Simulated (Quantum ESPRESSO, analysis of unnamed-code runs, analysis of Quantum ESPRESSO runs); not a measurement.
## Local vibrational mode of Be on a Cd site in CdTe (QE: PBE) (Quantum ESPRESSO)

Subject: Be on a Cd site in CdTe. Wanted: its local vibrational mode, in one set-up (QE: PBE, GBRV 1.5 PBE, 32-site cell, PBE lattice, k: 2x2x2 shifted). The model is a cell of 32 host atoms with 1 Cd taken out and 1 Be put in. The frequencies come from force constants among the defect atom and its neighbours, with the masses of the isotopes named. Other potentials or another program check that the number doesn't hang on one set of files.

What was measured. Threefold local mode of Be: 390 cm⁻¹ at 300 K, by near-resonant Raman scattering (“Vibrational and mechanical properties of the highly mismatched (Cd,Be)Te semiconductor alloy : Experiment and ab initio calculations”, 2023, arxiv:2303.01780). The calculation is set beside it at the end.

Method: Quantum ESPRESSO plane-wave DFT, PBE, GBRV 1.5 PBE potentials; relaxation of all atoms of a defect supercell, in Quantum ESPRESSO 7.5.

## 1. Starting point

The cell holds 32 atoms: 15 Cd, 1 Be and 16 Te. Its edges and angles: a = 11.483 Å, b = 11.483 Å, c = 11.483 Å, α = 109.5°, β = 109.5°, γ = 109.5°. It derives from CdTe (space group F-43m). Nearest the centre at fractional (0.250, 0.500, 0.250): Be7 at 0.00 Å, Te28 at 2.87 Å, Te19 at 2.87 Å, Te23 at 2.87 Å, Te22 at 2.87 Å, Cd1 at 4.69 Å, Cd4 at 4.69 Å, Cd3 at 4.69 Å.

The host's primitive cell comes from a first run (Quantum ESPRESSO plane-wave DFT, PBE, GBRV 1.5 PBE potentials; relaxation of cell and atoms of a defect-free cell): vectors of 4.688, 4.688 and 4.688 Å. That is 36.43 Å³ an atom, 7.1 % over the diffraction cell's volume. The supercell is built on it.

## 2. Relaxation, charge 0

Every later number rests on the structure around the defect, so the atoms are relaxed at the host's lattice first.

File pw.in:

```
&CONTROL
  calculation = 'relax'
  prefix = 'pwscf'
  outdir = './tmp'
  pseudo_dir = './pseudo'
  tprnfor = .true.
  disk_io = 'low'
  nstep = 70
  forc_conv_thr = 0.00039
  etot_conv_thr = 0.0001
/
&SYSTEM
  ibrav = 0
  nat = 32
  ntyp = 3
  ecutwfc = 45
  ecutrho = 360
  nbnd = 144
  occupations = 'smearing'
  smearing = 'fd'
  degauss = 0.00073499
/
&ELECTRONS
  conv_thr = 3d-08
  electron_maxstep = 100
  mixing_beta = 0.5
/
&IONS
  ion_dynamics = 'bfgs'
/
ATOMIC_SPECIES
Cd   112.4140 cd_pbe_v1.uspp.F.UPF
Be     9.0122 be_pbe_v1.4.uspp.F.UPF
Te   127.6000 te_pbe_v1.uspp.F.UPF
CELL_PARAMETERS angstrom
  -6.6299169986    6.6299169986   -6.6299169986
   6.6299169986    6.6299169986    6.6299169986
   6.6299169986   -6.6299169986   -6.6299169986
ATOMIC_POSITIONS crystal
Cd     0.0000000000    0.0000000000    0.0000000000
Cd     0.0000000000    0.2500000000    0.7500000000
Cd     0.0000000000    0.5000000000    0.5000000000
Cd     0.0000000000    0.7500000000    0.2500000000
Cd     0.2500000000    0.0000000000    0.7500000000
Cd     0.2500000000    0.2500000000    0.5000000000
Be     0.2500000000    0.5000000000    0.2500000000
Cd     0.2500000000    0.7500000000    0.0000000000
Cd     0.5000000000    0.0000000000    0.5000000000
Cd     0.5000000000    0.2500000000    0.2500000000
Cd     0.5000000000    0.5000000000    0.0000000000
Cd     0.5000000000    0.7500000000    0.7500000000
Cd     0.7500000000    0.0000000000    0.2500000000
Cd     0.7500000000    0.2500000000    0.0000000000
Cd     0.7500000000    0.5000000000    0.7500000000
Cd     0.7500000000    0.7500000000    0.5000000000
Te     0.0000000000    0.0000000000    0.7500000000
Te     0.0000000000    0.2500000000    0.5000000000
Te     0.0000000000    0.5000000000    0.2500000000
Te     0.0000000000    0.7500000000    0.0000000000
Te     0.2500000000    0.0000000000    0.5000000000
Te     0.2500000000    0.2500000000    0.2500000000
Te     0.2500000000    0.5000000000    0.0000000000
Te     0.2500000000    0.7500000000    0.7500000000
Te     0.5000000000    0.0000000000    0.2500000000
Te     0.5000000000    0.2500000000    0.0000000000
Te     0.5000000000    0.5000000000    0.7500000000
Te     0.5000000000    0.7500000000    0.5000000000
Te     0.7500000000    0.0000000000    0.0000000000
Te     0.7500000000    0.2500000000    0.7500000000
Te     0.7500000000    0.5000000000    0.5000000000
Te     0.7500000000    0.7500000000    0.2500000000
K_POINTS automatic
2 2 2 1 1 1
```

Started as:

```console
$ OMP_NUM_THREADS=1 mpirun -n 16 pw.x -nk 2 -in pw.in > pw.out
```

The log of the run:

```text
This program is part of the open-source Quantum ESPRESSO suite
     for quantum simulation of materials; please cite
         "P. Giannozzi et al., J. Phys.:Condens. Matter 21 395502 (2009);
         "P. Giannozzi et al., J. Phys.:Condens. Matter 29 465901 (2017);
         "P. Giannozzi et al., J. Chem. Phys. 152 154105 (2020);
          URL
     in publications or presentations arising from this work. More details at

     Message from routine setup:
     using ibrav=0 with symmetry is DISCOURAGED, use correct ibrav instead

     K-points division:     npool     =       2
     Subspace diagonalization in iterative solution of the eigenvalue problem:
     a serial algorithm will be used

     --------------------
     sticks:   dense  smooth     PW     G-vecs:    dense   smooth      PW
     Min        1589     795    210               113360    40133    5513
     Max        1590     796    211               113361    40135    5516
     Sum       12713    6363   1685               906883   321073   44115

     Using Slab Decomposition

     bravais-lattice index     =            0
     lattice parameter (alat)  =      21.7004  a.u.
     unit-cell volume          =    7866.4877 (a.u.)^3
     number of atoms/cell      =           32
     number of atomic types    =            3
     number of electrons       =       280.00
     number of Kohn-Sham states=          144
     kinetic-energy cutoff     =      45.0000  Ry
     charge density cutoff     =     360.0000  Ry
     scf convergence threshold =      3.0E-08
     mixing beta               =       0.5000
     number of iterations used =            8  plain     mixing
     energy convergence thresh.=      1.0E-04
     force convergence thresh. =      3.9E-04
     Exchange-correlation= SLA  PW   PBE  PBE
                           (   1   4   3   4   0   0   0)
     nstep                     =           70

     celldm(1)=  21.700392  celldm(2)=   0.000000  celldm(3)=   0.000000
     celldm(4)=   0.000000  celldm(5)=   0.000000  celldm(6)=   0.000000

     crystal axes: (cart. coord. in units of alat)
               a(1) = (  -0.577350   0.577350  -0.577350 )
               a(2) = (   0.577350   0.577350   0.577350 )
               a(3) = (   0.577350  -0.577350  -0.577350 )

     reciprocal axes: (cart. coord. in units 2 pi/alat)
               b(1) = (  0.000000  0.866025 -0.866025 )
               b(2) = (  0.866025  0.866025 -0.000000 )
               b(3) = (  0.866025  0.000000 -0.866025 )

     PseudoPot. # 1 for Cd read from file:
     cd_pbe_v1.uspp.F.UPF
     Pseudo is Ultrasoft + core correction, Zval = 12.0
     Generated by new atomic code, or converted to UPF format
     Using radial grid of  889 points,  6 beta functions with:
                l(1) =   0
                l(2) =   0
                l(3) =   1
                l(4) =   1
                l(5) =   2
                l(6) =   2
     Q(r) pseudized with  6 coefficients,  rinner =    1.000   1.000   1.000
                                                       1.000   1.000

     PseudoPot. # 2 for Be read from file:
     be_pbe_v1.4.uspp.F.UPF
     Pseudo is Ultrasoft, Zval =  4.0
     Generated by new atomic code, or converted to UPF format
     Using radial grid of  769 points,  6 beta functions with:
                l(1) =   0
                l(2) =   0
                l(3) =   0
                l(4) =   1
                l(5) =   1
                l(6) =   2
     Q(r) pseudized with 10 coefficients,  rinner =    1.000   1.000   1.000
                                                       1.000   1.000

     PseudoPot. # 3 for Te read from file:
     te_pbe_v1.uspp.F.UPF
     Pseudo is Ultrasoft + core correction, Zval =  6.0
     Generated by new atomic code, or converted to UPF format
     Using radial grid of  891 points,  5 beta functions with:
                l(1) =   0
                l(2) =   0
                l(3) =   1
                l(4) =   1
                l(5) =   2
     Q(r) pseudized with  6 coefficients,  rinner =    1.800   1.800   1.800
                                                       1.800   1.800

     atomic species   valence    mass     pseudopotential
     Cd               12.00   112.41400     Cd( 1.00)
     Be                4.00     9.01220     Be( 1.00)
     Te                6.00   127.60000     Te( 1.00)

     24 Sym. Ops. (no inversion) found (22 have fractional translation)

   Cartesian axes

     site n.     atom                  positions (alat units)
         1        Cd     tau(   1) = (   0.0000000   0.0000000   0.0000000  )
         2        Cd     tau(   2) = (   0.5773503  -0.2886751  -0.2886751  )
         3        Cd     tau(   3) = (   0.5773503   0.0000000   0.0000000  )
         4        Cd     tau(   4) = (   0.5773503   0.2886751   0.2886751  )
         5        Cd     tau(   5) = (   0.2886751  -0.2886751  -0.5773503  )
         6        Cd     tau(   6) = (   0.2886751   0.0000000  -0.2886751  )
         7        Be     tau(   7) = (   0.2886751   0.2886751   0.0000000  )
         8        Cd     tau(   8) = (   0.2886751   0.5773503   0.2886751  )
         9        Cd     tau(   9) = (   0.0000000   0.0000000  -0.5773503  )
        10        Cd     tau(  10) = (   0.0000000   0.2886751  -0.2886751  )
        11        Cd     tau(  11) = (   0.0000000   0.5773503   0.0000000  )
        12        Cd     tau(  12) = (   0.5773503   0.2886751  -0.2886751  )
        13        Cd     tau(  13) = (  -0.2886751   0.2886751  -0.5773503  )
        14        Cd     tau(  14) = (  -0.2886751   0.5773503  -0.2886751  )
        15        Cd     tau(  15) = (   0.2886751   0.2886751  -0.5773503  )
        16        Cd     tau(  16) = (   0.2886751   0.5773503  -0.2886751  )
        17        Te     tau(  17) = (   0.4330127  -0.4330127  -0.4330127  )
        18        Te     tau(  18) = (   0.4330127  -0.1443376  -0.1443376  )
        19        Te     tau(  19) = (   0.4330127   0.1443376   0.1443376  )
        20        Te     tau(  20) = (   0.4330127   0.4330127   0.4330127  )
        21        Te     tau(  21) = (   0.1443376  -0.1443376  -0.4330127  )
        22        Te     tau(  22) = (   0.1443376   0.1443376  -0.1443376  )
        23        Te     tau(  23) = (   0.1443376   0.4330127   0.1443376  )
        24        Te     tau(  24) = (   0.7216878   0.1443376  -0.1443376  )
        25        Te     tau(  25) = (  -0.1443376   0.1443376  -0.4330127  )
        26        Te     tau(  26) = (  -0.1443376   0.4330127  -0.1443376  )
        27        Te     tau(  27) = (   0.4330127   0.1443376  -0.4330127  )
[...]
atom   10 type  1   force =     0.00012537   -0.00036700    0.00012537
     atom   11 type  1   force =     0.00012537   -0.00012537    0.00036700
     atom   12 type  1   force =    -0.00012537    0.00036700    0.00012537
     atom   13 type  1   force =     0.00000000    0.00000000   -0.00000000
     atom   14 type  1   force =     0.00036700    0.00012537   -0.00012537
     atom   15 type  1   force =    -0.00000000    0.00000000   -0.00000000
     atom   16 type  1   force =     0.00036700   -0.00012537    0.00012537
[...]
Total force =     0.004617     Total SCF correction =     0.000039
     Energy error            =      1.1E-04 Ry
     Gradient error          =      1.1E-03 Ry/Bohr

     number of scf cycles    =  20
     number of bfgs steps    =  19

     energy             old  =   -2174.1299496237 Ry
     energy             new  =   -2174.1300574789 Ry

     CASE: energy            _new < energy            _old

     new trust radius        =       0.0068958254 bohr
     new conv_thr            =       0.0000000003 Ry

ATOMIC_POSITIONS (crystal)
Cd               0.0042253771        0.0105619005        0.0042253771
Cd               0.0042253771        0.2542253771        0.7605619005
Cd               0.0063365233        0.5000000000        0.4957746229
Cd               0.0063365233        0.7457746229        0.2500000000
Cd               0.2500000000        0.0000000000        0.7500000000
Cd               0.2500000000        0.2563365233        0.4957746229
Be               0.2500000000        0.5000000000        0.2500000000
Cd               0.2500000000        0.7457746229        0.0063365233
Cd               0.4936634767       -0.0105619005        0.4936634767
Cd               0.4957746229        0.2563365233        0.2500000000
Cd               0.4957746229        0.5000000000        0.0063365233
Cd               0.4936634767        0.7436634767        0.7394380995
Cd               0.7500000000        0.0000000000        0.2500000000
Cd               0.7605619005        0.2542253771        0.0042253771
Cd               0.7500000000        0.5000000000        0.7500000000
Cd               0.7394380995        0.7436634767        0.4936634767
[...]
NEW-OLD atomic charge density approx. for the potential

     negative rho (up, down):  3.310E-01 0.000E+00

     Self-consistent Calculation

     iteration #  1     ecut=    45.00 Ry     beta= 0.50
     Davidson diagonalization with overlap
     ethr =  1.00E-06,  avg # of iterations =  3.0

     Threshold (ethr) on eigenvalues was too large:
     Diagonalizing with lowered threshold

     Davidson diagonalization with overlap
     ethr =  2.13E-08,  avg # of iterations =  6.5

     negative rho (up, down):  3.310E-01 0.000E+00

     total energy              =   -2174.13010865 Ry
     estimated scf accuracy    <       0.00000490 Ry

     iteration #  2     ecut=    45.00 Ry     beta= 0.50
     Davidson diagonalization with overlap
     ethr =  1.75E-09,  avg # of iterations =  5.5

     negative rho (up, down):  3.310E-01 0.000E+00

     total energy              =   -2174.13011135 Ry
     estimated scf accuracy    <       0.00000134 Ry

     iteration #  3     ecut=    45.00 Ry     beta= 0.50
     Davidson diagonalization with overlap
     ethr =  4.78E-10,  avg # of iterations =  3.5

     negative rho (up, down):  3.310E-01 0.000E+00

     total energy              =   -2174.13011174 Ry
     estimated scf accuracy    <       0.00000034 Ry

     iteration #  4     ecut=    45.00 Ry     beta= 0.50
     Davidson diagonalization with overlap
     ethr =  1.21E-10,  avg # of iterations =  2.5

     negative rho (up, down):  3.310E-01 0.000E+00

     total energy              =   -2174.13011185 Ry
     estimated scf accuracy    <       0.00000005 Ry

     iteration #  5     ecut=    45.00 Ry     beta= 0.50
     Davidson diagonalization with overlap
     ethr =  1.66E-11,  avg # of iterations =  4.0

     negative rho (up, down):  3.310E-01 0.000E+00

     total energy              =   -2174.13011187 Ry
     estimated scf accuracy    <          3.6E-09 Ry

     iteration #  6     ecut=    45.00 Ry     beta= 0.50
     Davidson diagonalization with overlap
     ethr =  1.28E-12,  avg # of iterations =  6.0

     negative rho (up, down):  3.310E-01 0.000E+00

     total energy              =   -2174.13011187 Ry
     estimated scf accuracy    <          8.2E-10 Ry

     iteration #  7     ecut=    45.00 Ry     beta= 0.50
     Davidson diagonalization with overlap
     ethr =  2.94E-13,  avg # of iterations =  4.5

     negative rho (up, down):  3.310E-01 0.000E+00

     End of self-consistent calculation

          k = 0.4330 0.4330-0.4330 ( 40140 PWs)   bands (ev):

[...]
k = 0.0000 0.4330 0.0000 ( 40119 PWs)   bands (ev):

[...]
-3.5341  -3.4432  -3.4177  -3.4177  -3.3836  -3.3582  -3.2786  -3.2736
    -3.2736  -3.2240  -3.2028  -3.2028   0.1343   0.3379   0.3667   0.3667
     0.3683   0.4126   0.4655   0.5109   0.5191   0.5191   0.6476   1.2379
     1.2379   1.2804   1.3738   1.8688   1.9339   1.9339   2.0149   2.2326
     2.3571   2.3665   2.3665   2.6639   2.6814   2.6814   2.8008   2.8430
     2.8430   2.9051   2.9168   2.9249   2.9249   2.9617   2.9617   2.9671
     2.9700   3.0064   3.4021   3.4021   3.4143   3.4363   3.5347   3.5347
     3.5496   3.5908   3.8630   3.8630   5.9712   6.3778   6.5201   6.5328

     the Fermi energy is     5.0205 ev

!    total energy              =   -2174.13011187 Ry
     estimated scf accuracy    <          2.4E-10 Ry
     smearing contrib. (-TS)   =       0.00000000 Ry
     internal energy E=F+TS    =   -2174.13011187 Ry

     The total energy is F=E-TS. E is the sum of the following terms:
     one-electron contribution =    -769.75463818 Ry
     hartree contribution      =     564.25855449 Ry
     xc contribution           =    -826.13044823 Ry
     ewald contribution        =   -1142.50357996 Ry

     convergence has been achieved in   7 iterations

     negative rho (up, down):  3.310E-01 0.000E+00

     Forces acting on atoms (cartesian axes, Ry/au):

[...]
atom   25 type  3   force =    -0.00032964    0.00029430   -0.00032964
     atom   26 type  3   force =    -0.00029430   -0.00032964    0.00032964
     atom   27 type  3   force =    -0.00032964    0.00032964   -0.00029430
     atom   28 type  3   force =    -0.00029650   -0.00029650    0.00029650
     atom   29 type  3   force =     0.00032964   -0.00029430   -0.00032964
     atom   30 type  3   force =     0.00032964    0.00032964    0.00029430
     atom   31 type  3   force =     0.00032964   -0.00032964   -0.00029430
     atom   32 type  3   force =     0.00032964    0.00029430    0.00032964

     Total force =     0.002279     Total SCF correction =     0.000066
     Energy error            =      5.4E-05 Ry
     Gradient error          =      3.3E-04 Ry/Bohr

     bfgs converged in  21 scf cycles and  20 bfgs steps
     (criteria: energy <  1.0E-04 Ry, force <  3.9E-04 Ry/Bohr)

     End of BFGS Geometry Optimization

     Final energy             =   -2174.1301118749 Ry

     File ./tmp/pwscf.bfgs deleted, as requested
Begin final coordinates

ATOMIC_POSITIONS (crystal)
[...]
Te               0.4990319973        0.0039590695        0.2500000000
Te               0.5049270722        0.2509680027        0.0009680027
Te               0.4990319973        0.5000000000        0.7539590695
Te               0.4716874767        0.7216874767        0.4716874767
Te               0.7460409305       -0.0039590695       -0.0049270722
Te               0.7460409305        0.2450729278        0.7460409305
Te               0.7539590695        0.5000000000        0.4990319973
Te               0.7539590695        0.7490319973        0.2500000000
End final coordinates

=------------------------------------------------------------------------------=
   JOB DONE.
=------------------------------------------------------------------------------=
```

Run time: 22 min. Hardware: 16 MPI ranks of Arm Neoverse V1, shared host; peak memory 5.5 GiB.

The steps of the relaxation:

| step | energy less that of the first step (eV) |
| --- | --- |
| 0 | 0.0000 |
| 1 | -0.1051 |
| 2 | -0.2131 |
| 3 | -0.3598 |
| 4 | -0.5435 |
| 5 | -0.7256 |
| 6 | -0.7812 |
| 7 | -0.7946 |
| 8 | -0.8168 |
| 9 | -0.8413 |
| 10 | -0.8627 |
| 11 | -0.8680 |
| 12 | -0.8688 |
| 13 | -0.8701 |
| 14 | -0.8719 |
| 15 | -0.8739 |
| 16 | -0.8758 |
| 17 | -0.8769 |
| 18 | -0.8780 |
| 19 | -0.8795 |
| 20 | -0.8802 |

The atoms that moved most (Å):

| atom | dx | dy | dz | length |
| --- | --- | --- | --- | --- |
| Te22 | 0.188 | 0.188 | 0.188 | 0.325 |
| Te23 | 0.188 | -0.188 | -0.188 | 0.325 |
| Te19 | -0.188 | 0.188 | -0.188 | 0.325 |
| Te28 | -0.188 | -0.188 | 0.188 | 0.325 |
| Cd14 | -0.014 | 0.070 | -0.070 | 0.100 |
| Cd2 | 0.070 | -0.014 | -0.070 | 0.100 |
| Cd10 | 0.070 | 0.014 | 0.070 | 0.100 |
| Cd6 | 0.014 | 0.070 | 0.070 | 0.100 |

The relaxed structure:

```xyz
32
Lattice="-6.6299 6.6299 -6.6299 6.6299 6.6299 6.6299 6.6299 -6.6299 -6.6299" Properties=species:S:1:pos:R:3 pbc="T T T"
Cd    0.0700    0.0700    0.0140
Cd    6.6999   -3.3290   -3.3850
Cd    6.5599    0.0700   -0.0140
Cd    6.5599    3.3290    3.2449
Cd    3.3150   -3.3150   -6.6299
Cd    3.3290    0.0700   -3.2449
Be    3.3150    3.3150    0.0000
Cd    3.3290    6.5599    3.2449
Cd   -0.0700   -0.0700   -6.6159
Cd    0.0700    3.3290   -3.2449
Cd    0.0700    6.5599   -0.0140
Cd    6.5599    3.3010   -3.2449
Cd   -3.3150    3.3150   -6.6299
Cd   -3.3290    6.6999   -3.3850
Cd    3.3150    3.3150   -6.6299
Cd    3.3010    6.5599   -3.2449
Te    4.9526   -5.0051   -4.9398
Te    5.0051   -1.6773   -1.6901
Te    4.7847    1.8452    1.4698
Te    5.0051    5.0051    4.9923
Te    1.6773   -1.6248   -4.9398
Te    1.8452    1.8452   -1.4698
Te    1.8452    4.7847    1.4698
Te    8.3072    1.6248   -1.6901
Te   -1.6248    1.6773   -4.9398
Te   -1.6773    5.0051   -1.6901
Te    5.0051    1.6248   -4.9923
Te    4.7847    4.7847   -1.4698
Te   -5.0051    4.9526   -4.9398
Te    1.6248    1.6248   -8.2676
Te    1.6248    5.0051   -4.9923
Te    1.6248    8.3072   -1.6901
```

Neighbours of Be7 at the end:

| atom | distance (Å) |
| --- | --- |
| Te19 | 2.546 |
| Te22 | 2.546 |
| Te23 | 2.546 |
| Te28 | 2.546 |
| Cd10 | 4.589 |
| Cd3 | 4.589 |
| Cd1 | 4.589 |
| Cd14 | 4.589 |
| Cd9 | 4.589 |
| Cd11 | 4.589 |
| Cd12 | 4.589 |
| Cd4 | 4.589 |
| Cd6 | 4.589 |
| Cd8 | 4.589 |
| Cd2 | 4.589 |
| Cd16 | 4.589 |

First to last step the energy falls by 0.880 eV; the largest move, 0.33 Å, is that of Te22 and 3 other atoms alike.

[end of part 1 of 2]

[Logs are printed without paths, hosts, clocks, repeated set-up lines and the standing remarks that a program may print on its own settings, such as how far it seeks lower states.]

[Hosts, paths, dates, database ids (printed as entryN), source tags and the programs' standing remarks are cut or masked in the printed files.]

[For some hosts the program warned that the k-mesh of the response run may be too coarse for force constants and the static dielectric constant; such warnings are not shown here.]
